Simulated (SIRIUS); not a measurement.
# TaC under changes of volume

One of the cells (11.205 Å³/atom); the others are scaled copies at fixed shape and fractional positions:

```xyz
2
Lattice="0.0000 2.2377 2.2377 2.2377 0.0000 2.2377 2.2377 2.2377 0.0000" Properties=species:S:1:pos:R:3 pbc="T T T"
Ta    0.0000    0.0000    0.0000
C     2.2377    2.2377    2.2377
```

```yaml
Program: SIRIUS 7.12.0
Functional: PBEsol
Potentials_or_basis: PseudoDojo 0.4.1 PBEsol standard (scalar relativistic)
Cutoff: 1127 eV
Density_cutoff: 4507 eV
k_mesh: 10 × 10 × 10
Occupations: fermi-dirac, width 0.05 eV
Spin: no spin polarisation
```

```tsv
volume (Å³/atom)	energy over the lowest point (meV/atom)	pressure (GPa)
10.326	37.03	22.1
10.546	12.83	13.3
10.766	0.00	5.4
11.205	4.10	-8.0
11.425	?	?
11.645	41.59	-19.0
```

Problem. What does the run at 11.425 Å³/atom give?

Solution. Energy over the lowest point 19.09 meV/atom; pressure -13.8 GPa.

Worked out: A Birch-Murnaghan fit of order 3 (a polynomial in V^(-2/3)) to the other rows has its minimum at 10.93 Å³/atom with B0 = V·E''(V) = 343 GPa and B' = 4.2. It gives 19.09 meV/atom at 11.425 Å³/atom, against the run's 19.09, and -dE/dV = -13.7 GPa, against -13.8.

Energies are extrapolated to zero smearing.

Timing: 6 timed runs behind this (PBEsol single point; inputs of 2 atoms) took 16 to 19 s of wall time each (median 18 s), on one thread of AMD EPYC 9R45 (Zen 5). The hosts were shared with other jobs, which can slow a run.
